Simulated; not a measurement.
In2Au:

```
CELL_PARAMETERS angstrom
0.00000 3.25100 3.25100
3.25100 0.00000 3.25100
3.25100 3.25100 0.00000
ATOMIC_POSITIONS crystal
Au 0.00000 0.00000 0.00000
In 0.75000 0.75000 0.75000
In 0.25000 0.25000 0.25000
```

Base run:

- Program: an electronic-structure code
- Functional: LDA
- Potentials or basis: built-in PAW
- Cutoff: 420 eV (not typed: the program's choice for these potentials)
- k mesh: 5 × 5 × 5
- Occupations: fermi-dirac, width 0.05 eV
- Spin: spin-orbit coupling, no magnetisation

Its results: band gap on the k mesh none (metal or under the smearing width); pressure -1.5 GPa.

Problem. After a change of settings the same cell gave: band gap on the k mesh none (metal or under the smearing width); pressure 0.6 GPa. Which change was it?
A. k mesh from 5 × 5 × 5 to 4 × 4 × 4; spin from spin-orbit coupling, no magnetisation to no spin polarisation; potential files from those of the base run to others of the same set
B. k mesh from 5 × 5 × 5 to 7 × 7 × 7; spin from spin-orbit coupling, no magnetisation to no spin polarisation; potential files from those of the base run to others of the same set
C. functional from LDA to PBEsol

Solution. C.

PBEsol binds less tightly than LDA, so the same cell stands under more pressure.

Caveats: the PAW data sets come from PBE, with cores solved anew for the run's functional, which leaves a small shift of forces and pressure.

Runs at the PBE level aren't shown here.

Wall-clock times with 3 atoms in the input: LDA band structure (2 runs), 4.5 to 6.6 s each; LDA band structure with spin-orbit coupling, 31 s; PBEsol band structure with spin-orbit coupling, 31 s. They ran on 2 threads of various Arm Neoverse and Intel Xeon processors. This isn't a like-for-like benchmark. The hosts were shared, and the program was a development build.
